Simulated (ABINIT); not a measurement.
# AlRh (Pm-3m) in ABINIT: equation of state

How stiff is AlRh in PBE, and what volume does it want? The cell is scaled to several volumes.

Everything below comes from runs of ABINIT 10.8.3 (patched build). Logs are shortened: lines on timing, memory, paths and dates and some standing lists are left out, and cuts for length are marked. The log counts tension as positive stress, the text compression.

## (1) The crystal as given

Symmetry: Pm-3m, No. 221, cubic system. The conventional cell has a = 2.977 Å, b = 2.977 Å, c = 2.977 Å, α = 90.00°, β = 90.00°, γ = 90.00°. Around Rh (site symmetry m-3m) lie 8 Al at 2.58 Å. Around Al (site symmetry m-3m) lie 8 Rh at 2.58 Å.

The cell comes from a database or a generator and needn't be the stable form of this composition.

## (2) Equation of state, PBE

File run.abi:

```
ndtset 7
getwfk -1
scalecart1 3*0.9795861087
scalecart2 3*0.9864848297
scalecart3 3*0.9932883884
scalecart4 3*1.0000000000
scalecart5 3*1.0066227096
scalecart6 3*1.0131594038
scalecart7 3*1.0196128224

pp_dirpath "./"
pseudos "Rh.GGA_PBE-JTH.xml, Al.GGA_PBE-JTH.xml"

acell 2.97732247 2.97732247 2.97732247 Angstrom
rprim
     1.0000000000     0.0000000000     0.0000000000
     0.0000000000     1.0000000000     0.0000000000
     0.0000000000     0.0000000000     1.0000000000
ntypat 2
znucl 45 13
natom 2
typat 1 2
xred
     0.5000000000     0.5000000000     0.5000000000
     0.0000000000     0.0000000000     0.0000000000

ecut 16.0
pawecutdg 32.0

kptopt 1
ngkpt 9 9 9
nshiftk 1
shiftk 0.0 0.0 0.0

ixc 11

nband 14
occopt 3
tsmear 0.00183747

nstep 100
tolvrs 1.0e-9

iomode 3
prtwf 1
prtden 0
prteig 0
prtebands 0
enunit 1
```

Potentials or basis: JTH PAW PBE v2.0.

Launch:

```
$ abinit run.abi > log 2>&1
```

run.abo:

```text
.Version 10.8.3 of ABINIT
 DATASET    1 : space group Pm -3 m (#221); Bravais cP (primitive cubic)
================================================================================
 Values of the parameters that define the memory need for DATASET  1.
     intxc =       0    ionmov =       0      iscf =      17    lmnmax =      18
     lnmax =       6     mgfft =      20  mpssoang =       3    mqgrid =    3001
     natom =       2  nloc_mem =       2    nspden =       1   nspinor =       1
    nsppol =       1      nsym =      48    n1xccc =       1    ntypat =       2
    occopt =       3   xclevel =       2
       mpw =         524          nfft =        8000          nkpt =          35
 PAW method is used; the additional fine FFT grid is defined by:
   mgfftf=        30    nfftf =     27000
================================================================================
================================================================================
[... 71 lines left out ...]
 DATASET    7 : space group Pm -3 m (#221); Bravais cP (primitive cubic)
================================================================================
 Values of the parameters that define the memory need for DATASET  7.
     intxc =       0    ionmov =       0      iscf =      17    lmnmax =      18
     lnmax =       6     mgfft =      24  mpssoang =       3    mqgrid =    3001
     natom =       2  nloc_mem =       2    nspden =       1   nspinor =       1
    nsppol =       1      nsym =      48    n1xccc =       1    ntypat =       2
    occopt =       3   xclevel =       2
       mpw =         588          nfft =       13824          nkpt =          35
 PAW method is used; the additional fine FFT grid is defined by:
   mgfftf=        30    nfftf =     27000
================================================================================
================================================================================

--------------------------------------------------------------------------------
------------- Echo of variables that govern the present computation ------------
--------------------------------------------------------------------------------
 -outvars: echo values of preprocessed input variables --------
            acell      5.6263240568E+00  5.6263240568E+00  5.6263240568E+00 Bohr
              amu      1.02905500E+02  2.69815390E+01
             ecut      1.60000000E+01 Hartree
           enunit           1
           getwfk          -1
              ixc          11
           jdtset        1    2    3    4    5    6    7
         kptrlatt        9    0    0      0    9    0      0    0    9
          kptrlen1     4.96032200E+01
          kptrlen2     4.99525500E+01
          kptrlen3     5.02970612E+01
          kptrlen4     5.06369165E+01
          kptrlen5     5.09722701E+01
          kptrlen6     5.13032681E+01
          kptrlen7     5.16300494E+01
            natom           2
            nband          14
           ndtset           7
            ngfft1         20      20      20
            ngfft2         20      20      20
            ngfft3         24      24      24
            ngfft4         24      24      24
[... 73 lines left out ...]

 chkinp: Checking input parameters for consistency, jdtset=   1.

 chkinp: Checking input parameters for consistency, jdtset=   2.
[... 40 lines left out ...]
 getcut: wavevector=  0.0000  0.0000  0.0000  ngfft=  30  30  30
         ecut(hartree)=     32.000   => boxcut(ratio)=   2.13754

--- Pseudopotential description ------------------------------------------------
- pspini: atom type   1  psp file is ./Rh.GGA_PBE-JTH.xml
 Pseudopotential format is: paw10
 basis_size (lnmax)=  6 (lmn_size= 18), orbitals=   0   0   1   1   2   2
 Spheres core radius: rc_sph= 2.21251062
 Shapefunction is SIN type: shapef(r)=[sin(pi*r/rshp)/(pi*r/rshp)]**2
 Radius for shape functions =  2.00372819
 Compensation charge density is not taken into account in XC energy/potential

- pspini: atom type   2  psp file is ./Al.GGA_PBE-JTH.xml
 Pseudopotential format is: paw10
 basis_size (lnmax)=  4 (lmn_size=  8), orbitals=   0   0   1   1
 Spheres core radius: rc_sph= 1.90363307
 Shapefunction is SIN type: shapef(r)=[sin(pi*r/rshp)/(pi*r/rshp)]**2
 Radius for shape functions =  1.60786206
 Compensation charge density is not taken into account in XC energy/potential

   3.67332810E+02                                ecore*ucvol(ha*bohr**3)
--------------------------------------------------------------------------------

[... 1251 lines left out ...]
-Cartesian components of stress tensor (GPa)         [Pressure= -6.4800E+00 GPa]
- sigma(1 1)=  6.48002521E+00  sigma(3 2)=  0.00000000E+00
- sigma(2 2)=  6.48002521E+00  sigma(3 1)=  0.00000000E+00
- sigma(3 3)=  6.48002521E+00  sigma(2 1)=  0.00000000E+00

== END DATASET(S) ==============================================================
================================================================================

 -outvars: echo values of variables after computation  --------
            acell      5.6263240568E+00  5.6263240568E+00  5.6263240568E+00 Bohr
           etotal1    -1.1359895806E+02
           etotal2    -1.1360108831E+02
           etotal3    -1.1360255001E+02
           etotal4    -1.1360342192E+02
           etotal5    -1.1360376724E+02
           etotal6    -1.1360364518E+02
           etotal7    -1.1360308747E+02
            fcart1    -0.0000000000E+00 -0.0000000000E+00 -0.0000000000E+00
                      -0.0000000000E+00 -0.0000000000E+00 -0.0000000000E+00
            fcart2    -0.0000000000E+00 -0.0000000000E+00 -0.0000000000E+00
                      -0.0000000000E+00 -0.0000000000E+00 -0.0000000000E+00
            fcart3    -0.0000000000E+00 -0.0000000000E+00 -0.0000000000E+00
                      -0.0000000000E+00 -0.0000000000E+00 -0.0000000000E+00
            fcart4    -0.0000000000E+00 -0.0000000000E+00 -0.0000000000E+00
                      -0.0000000000E+00 -0.0000000000E+00 -0.0000000000E+00
            fcart5    -0.0000000000E+00 -0.0000000000E+00 -0.0000000000E+00
                      -0.0000000000E+00 -0.0000000000E+00 -0.0000000000E+00
[... 38 lines left out ...]
                       0.0000000000E+00  0.0000000000E+00  0.0000000000E+00
           xangst1     1.4582718664E+00  1.4582718664E+00  1.4582718664E+00
                       0.0000000000E+00  0.0000000000E+00  0.0000000000E+00
           xangst2     1.4685417249E+00  1.4685417249E+00  1.4685417249E+00
                       0.0000000000E+00  0.0000000000E+00  0.0000000000E+00
           xangst3     1.4786699190E+00  1.4786699190E+00  1.4786699190E+00
                       0.0000000000E+00  0.0000000000E+00  0.0000000000E+00
           xangst4     1.4886612350E+00  1.4886612350E+00  1.4886612350E+00
                       0.0000000000E+00  0.0000000000E+00  0.0000000000E+00
           xangst5     1.4985202061E+00  1.4985202061E+00  1.4985202061E+00
                       0.0000000000E+00  0.0000000000E+00  0.0000000000E+00
           xangst6     1.5082511293E+00  1.5082511293E+00  1.5082511293E+00
                       0.0000000000E+00  0.0000000000E+00  0.0000000000E+00
           xangst7     1.5178580834E+00  1.5178580834E+00  1.5178580834E+00
                       0.0000000000E+00  0.0000000000E+00  0.0000000000E+00
             xred      5.0000000000E-01  5.0000000000E-01  5.0000000000E-01
                       0.0000000000E+00  0.0000000000E+00  0.0000000000E+00
 Calculation completed.
```

Run time: 58 s. Hardware: 1 thread of Arm Neoverse V1, shared host; peak memory 0.13 GiB.

Results:

- Equilibrium volume: 13.52 Å³/atom
- Bulk modulus: 195 GPa
- Pressure derivative of the bulk modulus: 4.7 (rough: it moves with the points fitted)

Energy against volume, from the lowest point:
```tsv
volume (Å³/atom)	energy (meV/atom)
12.404	65.43
12.668	36.45
12.932	16.56
13.196	4.70
13.460	0.00
13.724	1.66
13.988	9.25
```

Caveat: pressures at fixed basis lie under the slope of the energies.
